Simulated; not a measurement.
# What DFT gives for Hf2Au

```
Hf Au
1.0
     0.00000    3.23832    0.00000
     3.23832    0.00000    0.00000
     1.61916    1.61916   -5.81618
Hf Au
2 1
Cartesian
  1.6192 1.6192 -1.8612
  3.2383 3.2383 -3.9550
  0.0000 0.0000 0.0000
```

Level: r2SCAN, no spin polarisation; 500 eV; 8×8×8 Γ-centred mesh; methfessel-paxton occupations (width 0.0206 eV); the program, fixed geometry.

(1) How is the charge shared?

(2) Describe some of the short contacts.

(3) Is there a gap?

(4) What is the formation energy?

(5) What does the stress say?

Origin: a database entry at a rescaled volume.

## Answers

(1) Bader charges in e: Hf +0.94, Au -1.56. In the mean Hf gives up most and Au takes most. There are 2 density maxima away from the nuclei.

(2) Hf–Au at 2.95 Å: least valence density 0.24 e/Å³ and ELF 0.22 there. Hf–Hf at 3.10 Å: least valence density 0.21 e/Å³ and ELF 0.27 there. Au–Au at 3.24 Å: least valence density 0.20 e/Å³ and ELF 0.22 there. These are pseudo-fields; inside the PAW spheres they differ from the all-electron ones.

(3) It is a metal, with about 1.2 states/eV a cell as the mean within 0.25 eV of the Fermi level.

(4) -0.46 eV an atom against the elements' usual phases (free molecules for gases, crystals otherwise, with no correction for O₂ or N₂), so it is bound against them; other compounds may still compete. Relaxing would lower it.

(5) The pressure is -0.2 GPa (compression positive), so with the atoms held at these fractions the cell is close to zero pressure.

The run behind this (3 atoms in its input) needed 48 s of wall time on one thread (processor not recorded). The program was a development build.
